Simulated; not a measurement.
**Li2CN2 (I4/mmm) under several functionals**

Plane-wave DFT with scalar-relativistic PAW potentials. The same structure was relaxed (cell and atoms, symmetry kept) in separate runs at each level. No spin polarisation.

Task: How do the levels PBE, PBE+D3(BJ), PBEsol, r2SCAN compare?

Result:
| level | cutoff (eV) | k mesh | V (Å³/atom) | a (Å) | c (Å) | gap (eV) | B0 (GPa) |
| --- | --- | --- | --- | --- | --- | --- | --- |
| r2SCAN | 500 | 10×10×10 | 11.636 | 3.656 | 8.704 | 4.06 | 48 |
| PBEsol | 420 | 10×10×10 | 11.645 | 3.662 | 8.684 | 3.64 | – |
| PBE+D3(BJ) | 420 | 10×10×10 | 11.701 | 3.635 | 8.853 | 3.82 | – |
| PBE | 420 | 10×10×10 | 11.971 | 3.705 | 8.720 | 3.75 | – |

The usual order of volumes, PBEsol < PBE, holds here (11.645, 11.971 Å³/atom). As a rule PBEsol, built on the gradient expansion of slowly varying densities, lies between LDA and PBE; PBE's stronger gradient term for exchange weakens bonds. Adding D3 to PBE changes the volume by -2.3 %; the term is attractive, so it pulls cells in. In ionic crystals its C6 for cations, set by coordination number and not by charge, is often too large, so it can pull in too far. r2SCAN lies 2.8 % under PBE in volume. Each gap belongs to its own cell, so it mixes the functional's effect with that of the volume; gaps are the least found on the k mesh or on a band path.

An atom lies near a switch of its D3 coefficient C6 between reference coordination numbers, so the dispersion energy changes steeply there and can make or shift the minimum.

Wall time of the runs with 5 atoms in the input, where recorded: r2SCAN fixed-volume relaxation (4 runs), 29 to 33 s each; PBE+D3(BJ) cell relaxation, 37 s; PBEsol cell relaxation, 42 s; r2SCAN cell relaxation, 43 s; PBE cell relaxation, 47 s. They ran on one thread of Arm Neoverse V1 (where recorded). The times give a sense of scale, and aren't a controlled comparison. Some hosts were shared, so the times are rough. The program was a development build.
